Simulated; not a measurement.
# ZnPt: the effect of functional

ZnPt:

```
Pt Zn
1.0
     2.86400    0.00000    0.00000
     0.00000    2.86400    0.00000
     0.00000    0.00000    3.51000
Pt Zn
1 1
Cartesian
  0.0000 0.0000 0.0000
  1.4320 1.4320 1.7550
```

Alike in all runs:

```yaml
Program: an electronic-structure code
Task: band structure
Potentials_or_basis: built-in PAW
k_mesh: 9 × 9 × 8
Occupations: fermi-dirac, width 0.05 eV
Spin: no spin polarisation
```

One run gave: pressure -3.2 GPa. Which functional did it use?
A. LDA
B. RPBE
C. r2SCAN
D. PBE
E. BLYP

C.

```csv
functional,cutoff,pressure (GPa)
LDA,420 eV (not typed: the program's choice for these potentials),-10.9
PBE,420 eV (not typed: the program's choice for these potentials),2.6
PBEsol,420 eV (not typed: the program's choice for these potentials),-5.8
RPBE,420 eV (not typed: the program's choice for these potentials),6.8
revPBE,420 eV (not typed: the program's choice for these potentials),5.6
BLYP,420 eV (not typed: the program's choice for these potentials),12.8
r2SCAN,500 eV (not typed: the program's choice for these potentials),-3.2
```

Caveats: the PAW data sets come from PBE, with cores solved anew for the run's functional, which leaves a small shift of forces and pressure (some runs).

Timing: 7 timed runs behind this (inputs of 2 atoms) took 1.9 to 6.3 s of wall time each (median 2 s), on 2 threads of Arm Neoverse V1 or Arm Neoverse V2. For example: LDA band structure, 1.9 s; RPBE band structure, 2 s; PBEsol band structure, 2.4 s; r2SCAN band structure, 6.3 s. This isn't a like-for-like benchmark. The hosts were shared, so the times are rough. The program was a development build.
